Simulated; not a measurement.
## Ca3PbO: the effect of functional

Crystal: Ca3PbO.

```
Pb Ca O
1.0
     4.84700    0.00000    0.00000
     0.00000    4.84700    0.00000
     0.00000    0.00000    4.84700
Pb Ca O
1 3 1
Direct
  0.00000 0.00000 0.00000
  0.50000 0.50000 0.00000
  0.50000 0.00000 0.50000
  0.00000 0.50000 0.50000
  0.50000 0.50000 0.50000
```

Alike in all runs:

```yaml
Program: an electronic-structure code
Task: band structure
Potentials_or_basis: all-electron LAPW, scalar-relativistic
Basis_error_allowed: 0.002 eV/atom
k_mesh: 6 × 6 × 6
Occupations: fermi-dirac, width 0.05 eV
Spin: no spin polarisation
```

**Question.** One run gave: pressure -1.6 GPa. Which functional did it use?
A. LDA
B. PBEsol
C. r2SCAN

**Answer.** B.

| functional | cutoff | pressure (GPa) |
| --- | --- | --- |
| PBEsol | 223 eV | -1.6 |
| LDA | 222 eV | -4.1 |
| r2SCAN | 223 eV | -0.4 |

Not every run made on this cell is shown here.

Time and hardware: 3 timed runs behind this (inputs of 5 atoms) needed 50 to 66 s of wall time each, on 4 threads of Intel Xeon at 2.5 GHz (Skylake/Cascade Lake). The hosts were shared, and the program was a development build.
